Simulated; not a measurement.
# RuTe2 (Te2Ru-type): one cell, many starting occupations (series 2), part 2 of 2

Task: map the metastable states of RuTe2 (Te2Ru-type) by varying the start. Cell and atoms stay fixed.

DFT PBE+U (U_eff = 4 eV on Ru d), plane waves, PAW. The steps go on from the part before.

## Step 5: Random orbitals: fully mixed, one electron fewer

File input.yaml:

```yaml
crystal:
  lattice:
    - [5.29150005, 0.0, 0.0]
    - [0.0, 6.40430006, 0.0]
    - [0.0, 0.0, 4.01180004]
  atoms:
    - { symbol: Te, position: [0.2181, 0.3676, 0.0] }
    - { symbol: Te, position: [0.7819, 0.6324, 0.0] }
    - { symbol: Te, position: [0.7181, 0.1324, 0.5] }
    - { symbol: Te, position: [0.2819, 0.8676, 0.5] }
    - { symbol: Ru, position: [0.0, 0.0, 0.0], spin: 3.0 }
    - { symbol: Ru, position: [0.5, 0.5, 0.5], spin: -3.0 }
basis:
  ecutwfc: 420
  ecutrho_ratio: 4
kpoints:
  mp_grid: { grid: [4, 3, 5] }
hamiltonian:
  xc: pbe
  hubbard:
    sites:
      - { site: 4, l: d, u_eff: 4.0, starting_ns: [{ spin: up, occupation_matrix: s4up }, { spin: down, occupation_matrix: s4down }] }
      - { site: 5, l: d, u_eff: 4.0, starting_ns: [{ spin: up, occupation_matrix: s5up }, { spin: down, occupation_matrix: s5down }] }
    occupation_matrices:
      s4up:
        matrix:
          - [0.61745, -0.2633, 0.23519, -0.08455, -0.28079]
          - [-0.2633, 0.17366, -0.11262, 0.19825, 0.03247]
          - [0.23519, -0.11262, 0.67453, 0.18205, 0.30373]
          - [-0.08455, 0.19825, 0.18205, 0.83578, -0.1729]
          - [-0.28079, 0.03247, 0.30373, -0.1729, 0.64857]
      s4down:
        matrix:
          - [0.02, 0.0, 0.0, 0.0, 0.0]
          - [0.0, 0.02, 0.0, 0.0, 0.0]
          - [0.0, 0.0, 0.02, 0.0, 0.0]
          - [0.0, 0.0, 0.0, 0.02, 0.0]
          - [0.0, 0.0, 0.0, 0.0, 0.02]
      s5up:
        matrix:
          - [0.02, 0.0, 0.0, 0.0, 0.0]
          - [0.0, 0.02, 0.0, 0.0, 0.0]
          - [0.0, 0.0, 0.02, 0.0, 0.0]
          - [0.0, 0.0, 0.0, 0.02, 0.0]
          - [0.0, 0.0, 0.0, 0.0, 0.02]
      s5down:
        matrix:
          - [0.61745, -0.2633, 0.23519, -0.08455, -0.28079]
          - [-0.2633, 0.17366, -0.11262, 0.19825, 0.03247]
          - [0.23519, -0.11262, 0.67453, 0.18205, 0.30373]
          - [-0.08455, 0.19825, 0.18205, 0.83578, -0.1729]
          - [-0.28079, 0.03247, 0.30373, -0.1729, 0.64857]
    ns_hold: { iters: 5 }
scf:
  occupations: { method: gaussian, width: 0.05 }
  lower_state_search: "off"
  max_iter: 150
output:
  forces: true
  stress: true
  eigenvalues: true
  populations: true
  hubbard: { sites: [{ site: 4, l: d }, { site: 5, l: d }] }
magnetization:
  spin_polarized: true
```

The typed matrices are held for 5 cycles.

On the command line:

```
> dft run input.yaml --threads 4 --pin off --max-ram 6144MiB --backend cpu --events-out ev --progress --plain --runs-dir out
```

Log, shortened:

```text
Warning: crystal.symmetry: narrowed to the stabiliser of the occupation matrices — unitary ops 4 → 2, anti-unitary 4 → 0; lowered by the specified shells (site 4, l: d), (site 5, l: d); largest admitted image defect 4.4e-16, smallest excluded 5.6e-1 — at a splitting's scale: the group the [...]
Warning: RAYON_NUM_THREADS=4 ignored (pool sized by the plan → 4); use --threads N
Te: projections on atomic orbitals take those of the free atom [Kr] 4d10 5s2 5p4, of charge +0.00 (hamiltonian.pseudopotentials.projection_atoms); the dataset's partial waves leave at most 7.8e-6 of an orbital's norm unspanned inside its sphere
Ru: projections on atomic orbitals take those of the free atom [Ar 3d10] 4s2 4p6 4d7 5s1, of charge +0.00 (hamiltonian.pseudopotentials.projection_atoms); the dataset's partial waves leave at most 8.1e-6 of an orbital's norm unspanned inside its sphere
[...]
Pseudopotentials: kind: paw
Pseudopotential: Te, paw, valence charge 16, recommended cutoff 420 eV (normal), Te.paw
Pseudopotential: Ru, paw, valence charge 16, recommended cutoff 420 eV (normal), Ru.paw
Functional definition: PBE
[...]
Crystal: 6 atoms, lattice volume = 135.953 Å³
Basis set: ecut = 420 eV, 2665 PW (Γ), exchange–correlation on 72×90×54 points (8 copies of the dense FFT grid, shifted against one another)
[...]
WARN: the starting moments were not kept: the SCF closed with an absolute magnetisation of 2.1e-5 μB, where they sum to 6 μB in size (2 sites). That is at most 0.1 of that sum. Measured as dr2_m measures the in/out step, that magnetisation stands 7.2e-11 eV from none, at or under the [...]
WARN: hamiltonian.hubbard: on 4 of 4 specified blocks the occupation matrix of this SCF's result fails the test of the specified filling. At site 4 ↑ (sites count from 0 in the list of atoms of the cell that this SCF solves) the least filled combination of the orbitals specified full has [...]
     5     Ru     16.3104    -0.0000
  spilling = 0.004619 (of n_electrons = 96.000000)
--- Occupation matrices: 2 shells (run DFT+U table (all-electron-ortho-atomic); ε = 7.37e-4) ---
  Ru4 d_4D: site group C2h (2/m)
  Ru4 d_4D up     Tr n = 3.8500  λ = 0.514 0.564 0.908 0.910 0.955  [xz 0.78 Bg(1.00) | xy 0.52 Ag(1.00) | x2-y2 0.72 Ag(1.00) | yz 0.78 Bg(1.00) | z2 0.75 Ag(1.00)]
  Ru4 d_4D dn     Tr n = 3.8500  λ = 0.514 0.564 0.908 0.910 0.955  [xz 0.78 Bg(1.00) | xy 0.52 Ag(1.00) | x2-y2 0.72 Ag(1.00) | yz 0.78 Bg(1.00) | z2 0.75 Ag(1.00)]
  specified occupation → Ru4 d_4D up: matrix, ‖Δ‖_F = 1.2364, Tr Δ = -0.9000, displaced = 1.1518, d_λ = 0.7396; orbital distance = 1.6567
  specified occupation → Ru4 d_4D dn: matrix, ‖Δ‖_F = 1.7302, Tr Δ = -3.7500, displaced = 1.8750, d_λ = 1.7302; orbital distance = 0.0000
  Ru5 d_4D: site group C2h (2/m)
  Ru5 d_4D up     Tr n = 3.8500  λ = 0.514 0.564 0.908 0.910 0.955  [xz 0.78 Bg(1.00) | xy 0.52 Ag(1.00) | x2-y2 0.72 Ag(1.00) | yz 0.78 Bg(1.00) | z2 0.75 Ag(1.00)]
  Ru5 d_4D dn     Tr n = 3.8500  λ = 0.514 0.564 0.908 0.910 0.955  [xz 0.78 Bg(1.00) | xy 0.52 Ag(1.00) | x2-y2 0.72 Ag(1.00) | yz 0.78 Bg(1.00) | z2 0.75 Ag(1.00)]
  specified occupation → Ru5 d_4D up: matrix, ‖Δ‖_F = 1.7302, Tr Δ = -3.7500, displaced = 1.8750, d_λ = 1.7302; orbital distance = 0.0000
  specified occupation → Ru5 d_4D dn: matrix, ‖Δ‖_F = 0.9501, Tr Δ = -0.9000, displaced = 0.8218, d_λ = 0.7396; orbital distance = 0.9990
  Tr n, λ and their labels are of the run-group-symmetrised matrices; stabiliser: 16 of 16 elements of G0×{1,Θ} (closed), max defect 1.0e-5 at τ = 1.6e-4
```

It took 20 s on 4 threads of Arm Neoverse V2, shared host; peak memory 0.82 GiB.

Result: a gap on the mesh of 0.72 eV, pressure 4.1 GPa, no moment over 0.05 μB in any sphere, largest force component 0.20 eV/Å, 2 symmetry operations imposed. The program reports that the typed filling wasn't kept.

How the shells are filled (orbitals counted by the eigenvalues of the occupation matrices):

| shell | channel | electrons | over 0.8 | 0.2 to 0.8 | under 0.2 |
| --- | --- | --- | --- | --- | --- |
| Ru 4d (atom 5) | up | 3.85 | 3 | 2 | 0 |
| Ru 4d (atom 5) | down | 3.85 | 3 | 2 | 0 |

## Step 6: Random orbitals: drawn by pairs, first filling

input.yaml, as its differences from that of step 5:

```diff
@@ -10,4 +10,4 @@
     - { symbol: Te, position: [0.2819, 0.8676, 0.5] }
-    - { symbol: Ru, position: [0.0, 0.0, 0.0], spin: 3.0 }
-    - { symbol: Ru, position: [0.5, 0.5, 0.5], spin: -3.0 }
+    - { symbol: Ru, position: [0.0, 0.0, 0.0], spin: 4.0 }
+    - { symbol: Ru, position: [0.5, 0.5, 0.5], spin: -4.0 }
 basis:
@@ -26,7 +26,7 @@
         matrix:
-          - [0.61745, -0.2633, 0.23519, -0.08455, -0.28079]
-          - [-0.2633, 0.17366, -0.11262, 0.19825, 0.03247]
-          - [0.23519, -0.11262, 0.67453, 0.18205, 0.30373]
-          - [-0.08455, 0.19825, 0.18205, 0.83578, -0.1729]
-          - [-0.28079, 0.03247, 0.30373, -0.1729, 0.64857]
+          - [0.97, 0.0, 0.0, 0.0, 0.0]
+          - [0.0, 0.97, 0.0, 0.0, 0.0]
+          - [0.0, 0.0, 0.97, 0.0, 0.0]
+          - [0.0, 0.0, 0.0, 0.97, 0.0]
+          - [0.0, 0.0, 0.0, 0.0, 0.02]
       s4down:
@@ -47,7 +47,7 @@
         matrix:
-          - [0.61745, -0.2633, 0.23519, -0.08455, -0.28079]
-          - [-0.2633, 0.17366, -0.11262, 0.19825, 0.03247]
-          - [0.23519, -0.11262, 0.67453, 0.18205, 0.30373]
-          - [-0.08455, 0.19825, 0.18205, 0.83578, -0.1729]
-          - [-0.28079, 0.03247, 0.30373, -0.1729, 0.64857]
+          - [0.97, 0.0, 0.0, 0.0, 0.0]
+          - [0.0, 0.97, 0.0, 0.0, 0.0]
+          - [0.0, 0.0, 0.97, 0.0, 0.0]
+          - [0.0, 0.0, 0.0, 0.97, 0.0]
+          - [0.0, 0.0, 0.0, 0.0, 0.02]
     ns_hold: { iters: 5 }
```

The typed matrices put 0.97 on the chosen orbitals and 0.02 on the others, and are held for 5 cycles.

On the command line:

```
> dft run input.yaml --threads 4 --pin off --max-ram 6144MiB --backend cpu --events-out ev --progress --plain --runs-dir out
```

Log, shortened:

```text
Warning: RAYON_NUM_THREADS=4 ignored (pool sized by the plan → 4); use --threads N
Te: projections on atomic orbitals take those of the free atom [Kr] 4d10 5s2 5p4, of charge +0.00 (hamiltonian.pseudopotentials.projection_atoms); the dataset's partial waves leave at most 7.8e-6 of an orbital's norm unspanned inside its sphere
Ru: projections on atomic orbitals take those of the free atom [Ar 3d10] 4s2 4p6 4d7 5s1, of charge +0.00 (hamiltonian.pseudopotentials.projection_atoms); the dataset's partial waves leave at most 8.1e-6 of an orbital's norm unspanned inside its sphere
[...]
[... 4 set-up lines as earlier in the session ...]
[...]
Crystal: 6 atoms, lattice volume = 135.953 Å³
Basis set: ecut = 420 eV, 2665 PW (Γ), exchange–correlation on 72×90×54 points (8 copies of the dense FFT grid, shifted against one another)
Bands: 63, of which v1, the nominal top of the filled ones, is band 48 counted from 1 (47 counted from 0)
[... 1 set-up line as earlier in the session ...]
[...]
WARN: the starting moments were not kept: the SCF closed with an absolute magnetisation of 1.4e-5 μB, where they sum to 8 μB in size (2 sites). That is at most 0.1 of that sum. Measured as dr2_m measures the in/out step, that magnetisation stands 3.6e-11 eV from none, at or under the [...]
WARN: hamiltonian.hubbard: on 4 of 4 specified blocks the occupation matrix of this SCF's result fails the test of the specified filling. At site 4 ↑ (sites count from 0 in the list of atoms of the cell that this SCF solves) the least filled combination of the orbitals specified full has [...]
  Ru4 d_4D: site group C2h (2/m)
  Ru4 d_4D up     Tr n = 3.8500  λ = 0.514 0.564 0.908 0.910 0.955  [xz 0.78 Bg(1.00) | xy 0.52 Ag(1.00) | x2-y2 0.72 Ag(1.00) | yz 0.78 Bg(1.00) | z2 0.75 Ag(1.00)]
  Ru4 d_4D dn     Tr n = 3.8500  λ = 0.514 0.564 0.908 0.910 0.955  [xz 0.78 Bg(1.00) | xy 0.52 Ag(1.00) | x2-y2 0.72 Ag(1.00) | yz 0.78 Bg(1.00) | z2 0.75 Ag(1.00)]
  specified occupation → Ru4 d_4D up: matrix, ‖Δ‖_F = 0.9202, Tr Δ = +0.0500, displaced = 0.7797, d_λ = 0.6454; orbital distance = 1.4142
  specified occupation → Ru4 d_4D dn: matrix, ‖Δ‖_F = 1.7302, Tr Δ = -3.7500, displaced = 1.8750, d_λ = 1.7302; orbital distance = 0.0000
  Ru5 d_4D: site group C2h (2/m)
  Ru5 d_4D up     Tr n = 3.8500  λ = 0.514 0.564 0.908 0.910 0.955  [xz 0.78 Bg(1.00) | xy 0.52 Ag(1.00) | x2-y2 0.72 Ag(1.00) | yz 0.78 Bg(1.00) | z2 0.75 Ag(1.00)]
  Ru5 d_4D dn     Tr n = 3.8500  λ = 0.514 0.564 0.908 0.910 0.955  [xz 0.78 Bg(1.00) | xy 0.52 Ag(1.00) | x2-y2 0.72 Ag(1.00) | yz 0.78 Bg(1.00) | z2 0.75 Ag(1.00)]
  specified occupation → Ru5 d_4D up: matrix, ‖Δ‖_F = 1.7302, Tr Δ = -3.7500, displaced = 1.8750, d_λ = 1.7302; orbital distance = 0.0000
  specified occupation → Ru5 d_4D dn: matrix, ‖Δ‖_F = 0.9202, Tr Δ = +0.0500, displaced = 0.7797, d_λ = 0.6454; orbital distance = 1.4142
  Tr n, λ and their labels are of the run-group-symmetrised matrices; stabiliser: 16 of 16 elements of G0×{1,Θ} (closed), max defect 7.1e-6 at τ = 1.6e-4
```

Run time: 14 s. Hardware: 4 threads of Arm Neoverse V2, shared host; peak memory 0.73 GiB.

Result: a gap on the mesh of 0.72 eV, pressure 4.1 GPa, no moment over 0.05 μB in any sphere, largest force component 0.20 eV/Å, 4 symmetry operations imposed. The program reports that the typed filling wasn't kept.

The shells' filling, with natural orbitals sorted by occupation:

| shell | channel | electrons | over 0.8 | 0.2 to 0.8 | under 0.2 |
| --- | --- | --- | --- | --- | --- |
| Ru 4d (atom 5) | up | 3.85 | 3 | 2 | 0 |
| Ru 4d (atom 5) | down | 3.85 | 3 | 2 | 0 |

## Step 7: The states in order of energy

This closing draws on all 2 parts.

Energies count from the lowest free state and have the smearing extrapolated to zero.

| start | energy (meV/atom) | gap (eV) | pressure (GPa) | largest moment (μB) | SCF cycles | time |
| --- | --- | --- | --- | --- | --- | --- |
| random orbitals: single harmonics, second filling | 0.0 | 0.72 | 4.1 | 0.00 | 35 | 24 s |
| from atoms, symmetry kept, no search (earlier series) | 0.0 | 0.72 | 4.1 | 0.00 | 21 | 14 s |
| random orbitals: fully mixed, first filling | 0.0 | 0.72 | 4.1 | 0.00 | 36 | 36 s |
| random orbitals: fully mixed, one electron fewer | 0.0 | 0.72 | 4.1 | 0.00 | 23 | 20 s |
| random orbitals: single harmonics, first filling | 0.0 | 0.72 | 4.1 | 0.00 | 31 | 18 s |
| random orbitals: drawn by pairs, first filling | 0.0 | 0.72 | 4.1 | 0.00 | 24 | 14 s |

The 6 free runs end within about 1 meV/atom of each other. The lowest state found need not be the ground state, and the geometry wasn't relaxed for any of them.
